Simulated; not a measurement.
**VRu: equation of state**

One table from this session's results is given with a row withheld; the runs are named, their logs left out.

Method: DFT LDA, scalar-relativistic.

## Starting point

The structure is cubic, space group Pm-3m (No. 221). The conventional cell has a = 3.003 Å, b = 3.003 Å, c = 3.003 Å, α = 90.00°, β = 90.00°, γ = 90.00°. V (site symmetry m-3m) has 8 Ru at 2.60 Å as nearest neighbours. Around Ru (site symmetry m-3m) lie 8 V at 2.60 Å.

As a file:

```cif
data_structure
_symmetry_space_group_name_H-M 'P 1'
_symmetry_Int_Tables_number 1
_cell_length_a 3.0028
_cell_length_b 3.0028
_cell_length_c 3.0028
_cell_angle_alpha 90.000
_cell_angle_beta 90.000
_cell_angle_gamma 90.000
_cell_volume 27.08
loop_
_atom_site_label
_atom_site_type_symbol
_atom_site_fract_x
_atom_site_fract_y
_atom_site_fract_z
_atom_site_occupancy
V1 V 0.50000 0.50000 0.50000 1
Ru1 Ru 0.00000 0.00000 0.00000 1
```

Structure from a Materials Project entry, not relaxed further.

Atoms are numbered in the order of the input: V1, Ru2.

Set-up of the first run:

Contents of input.yaml:

```yaml
crystal:
  lattice:
    - [2.9622478821, 0.0, 0.0]
    - [0.0, 2.9622478821, 0.0]
    - [0.0, 0.0, 2.9622478821]
  atoms:
    - { symbol: V, position: [0.5, 0.5, 0.5], spin: 1.5 }
    - { symbol: Ru, position: [0.0, 0.0, 0.0] }
magnetization:
  spin_polarized: true
kpoints:
  mp_grid: { grid: [12, 12, 12] }
scf:
  occupations: { method: fermi_dirac, width: 0.05 }
hamiltonian:
  xc: lda
  pseudopotentials: { kind: all_electron, lapw: { basis_error: 0.001 } }
output:
  forces: true
  stress: true
  eigenvalues: true
```

Steps of the session up to this table: Volume × 0.96, LAPW; Volume × 0.96, PAW; Volume × 0.96, crystal datasets; Volume × 0.98, LAPW; Volume × 0.98, PAW; Volume × 1.02, LAPW; Volume × 1.02, PAW; Volume × 1.04, LAPW; Volume × 1.04, PAW; Volume × 1.04, crystal datasets.

One table of the session follows, with a row left open; its other results are not shown here.

| method | volume (Å³/atom) | pressure (GPa) |
| --- | --- | --- |
| LAPW | 12.997 | -3.98 |
| LAPW | 13.267 | -9.37 |
| LAPW | 13.538 | -14.18 |
| LAPW | 13.809 | -18.46 |
| LAPW | 14.080 | -22.26 |
| PAW | 12.997 | -4.02 |
| PAW | 13.267 | -9.41 |
| PAW | 13.538 | -14.21 |
| PAW | 13.809 | -18.48 |
| PAW | 14.080 | ? |
| crystal datasets | 12.997 | -3.98 |
| crystal datasets | 13.538 | -14.18 |
| crystal datasets | 14.080 | -22.26 |

**Question.** Estimate the row for PAW, 14.080.

**Answer.** pressure (GPa): -22.28. In the column «pressure (GPa)» it is the lowest.

Caveats from the session: Warnings in the runs' records: seeded moment not kept, gradients without spin orbit, crystal datasets made.

Time and hardware: 13 timed runs behind this (inputs of 2 atoms) took 15 to 61 s of wall time each (median 44 s), on one thread (processor not recorded). The program was a development build.
